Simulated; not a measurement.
Perturbing Cs₃CdBr₅

Base: a structure deposited in the COD, its atoms then relaxed with PBE in this cell.

```xyz
18
Lattice="-4.7815 4.7815 7.9310 4.7815 -4.7815 7.9310 4.7815 4.7815 -7.9310" Properties=species:S:1:pos:R:3 pbc="T T T"
Cs    0.0000    0.0000    3.9655
Cs    0.0000    0.0000   11.8964
Cs    1.4928    6.2743    0.0000
Cs    3.2887    1.4928    0.0000
Cs    3.2887   -1.4928    7.9310
Cs    1.4928    3.2887    7.9310
Cd    4.7815    0.0000    3.9655
Cd    0.0000    4.7815    3.9655
Br    0.0000    0.0000    0.0000
Br    0.0000    0.0000    7.9310
Br    1.4670    6.2485    5.5429
Br    3.3145    1.4670    5.5429
Br   -1.4670    3.3145    5.5429
Br    6.2485   -1.4670    5.5429
Br    1.4670    3.3145    2.3881
Br    3.3145   -1.4670    2.3881
Br   -1.4670    6.2485    2.3881
Br    6.2485    1.4670    2.3881
```

Sites (sets of like atoms) are named by element and the number of their first atom in this list.

All values are calculated (DFT, PBE, plane waves and PAW, scalar-relativistic, 420 eV cutoff, Γ-centred 4×4×4 k-points, Fermi–Dirac smearing 0.02 eV), not measured.

Gradients in 10²¹ V/m²:

```json
{"site": "Cs1", "atoms": "1, 2", "V_zz base": "-2.13", "η base": "0.00", "V_zz variant": "-2.10", "η variant": "0.05"}
{"site": "Cs3", "atoms": "3", "V_zz base": "-6.35", "η base": "0.17", "V_zz variant": "-6.25", "η variant": "0.17"}
{"site": "Cs4", "atoms": "4", "V_zz base": "-6.35", "η base": "0.17", "V_zz variant": "-6.49", "η variant": "0.12"}
{"site": "Cs5", "atoms": "5", "V_zz base": "-6.35", "η base": "0.17", "V_zz variant": "-6.32", "η variant": "0.18"}
{"site": "Cs6", "atoms": "6", "V_zz base": "-6.35", "η base": "0.17", "V_zz variant": "-6.25", "η variant": "0.12"}
{"site": "Cd", "atoms": "7, 8", "V_zz base": "-1.65", "η base": "0.00", "V_zz variant": "-1.66", "η variant": "0.07"}
{"site": "Br9", "atoms": "9", "V_zz base": "0.62", "η base": "0.00", "V_zz variant": "0.61", "η variant": "0.41"}
{"site": "Br10", "atoms": "10", "V_zz base": "0.62", "η base": "0.00", "V_zz variant": "0.76", "η variant": "0.62"}
{"site": "Br11", "atoms": "11, 18", "V_zz base": "23.4", "η base": "0.00", "V_zz variant": "23.4", "η variant": "0.01"}
{"site": "Br12", "atoms": "12, 17", "V_zz base": "23.4", "η base": "0.00", "V_zz variant": "23.4", "η variant": "0.00"}
{"site": "Br13", "atoms": "13, 16", "V_zz base": "23.4", "η base": "0.00", "V_zz variant": "23.6", "η variant": "0.00"}
{"site": "Br14", "atoms": "14, 15", "V_zz base": "23.4", "η base": "0.00", "V_zz variant": "23.2", "η variant": "0.00"}
```

**Question.** Which change was made?
A. atom 4 (Cs) moved by 0.10 Å along (0.000, 0.100, 0.000) Å
B. volume scaled by 0.99, ions at fixed fractional positions
C. z stretched by 4 %, ions at fixed fractional positions
D. volume scaled by 1.02, ions at fixed fractional positions

**Answer.** A. It leaves 12 symmetry-distinct sites where the base has 5, which no other option does. The largest change of V_zz is on Br14, from 23.4 to 23.2. In per cent, |V_zz| changes by -2 to +2 on Cs, 0 on Cd, -1 to +23 on Br (all sites that start above 0.5). Where |V_zz| stays above 0.1, η moves most on Br10, from 0.00 to 0.62.

Without spin–orbit coupling (the program notes it for Cd and Cs) the gradients can shift by some per cent, and by up to a factor of two, as the program warns.

Run times: 5 timed runs behind this (inputs of 18 atoms) took 47 s to 2.3 min of wall time each (median 50 s), on 2 threads of Arm Neoverse V2. Launch command: `dft run input.yaml --threads 2 --pin off --max-ram 5120MiB --backend cpu --events-out ev --progress --plain --runs-dir out`. The hosts were shared with other jobs. The program was a development build.
